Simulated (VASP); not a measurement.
Crystal: GaAs.

```
Ga As
1.0
     3.99359    0.00000    0.00000
    -1.99680    3.45855    0.00000
     0.00000    0.00000    6.58611
Ga As
2 2
Cartesian
  0.0000 2.3057 6.5860
  1.9968 1.1529 3.2929
  0.0000 2.3057 2.4633
  1.9968 1.1529 5.7564
```

Measurements of this composition are mostly on another form, of space group No. 216.

```yaml
Program: VASP 6.6.1
Task: relaxation of cell and atoms
Functional: LDA
Potentials_or_basis: VASP PAW LDA potentials, release 64 (Ga_d, As)
Cutoff: 600 eV
k_mesh: 12 × 12 × 5
Occupations: gaussian, width 0.03 eV
Spin: no spin polarisation
```

At the start: pressure -2.1 GPa; volume 22.74 Å³/atom.

Problem. How do energy, volume and symmetry change on relaxing?

Solution. Over 3 steps the energy falls by 4.6 meV/atom and the volume is 22.06 Å³/atom (-3.0 %); space group P6_3mc (No. 186, to 0.05 Å).

Step by step:
```tsv
step	energy change (eV)	largest force (eV/Å)	pressure (GPa)	volume (Å³)
1	0.0000	0.0002	-2.09	90.97
2	-0.0148	0.0132	0.98	87.11
3	-0.0183	0.0088	-0.03	88.25
```

Final structure:
```
Ga As
1.0
     3.95362    0.00000    0.00000
    -1.97681    3.42393    0.00000
     0.00000    0.00000    6.51908
Ga As
2 2
Direct
  0.33333 0.66667 0.99998
  0.66667 0.33333 0.49998
  0.33333 0.66667 0.37402
  0.66667 0.33333 0.87402
```

The LDA cell relaxation behind this (4 atoms in its input) took 1.8 min (wall time) on 2 MPI ranks of Intel Xeon Platinum 8175M (Skylake/Cascade Lake). Launch command: `mpirun -np 2 vasp_std > vasp.out`. The host was shared with other jobs.
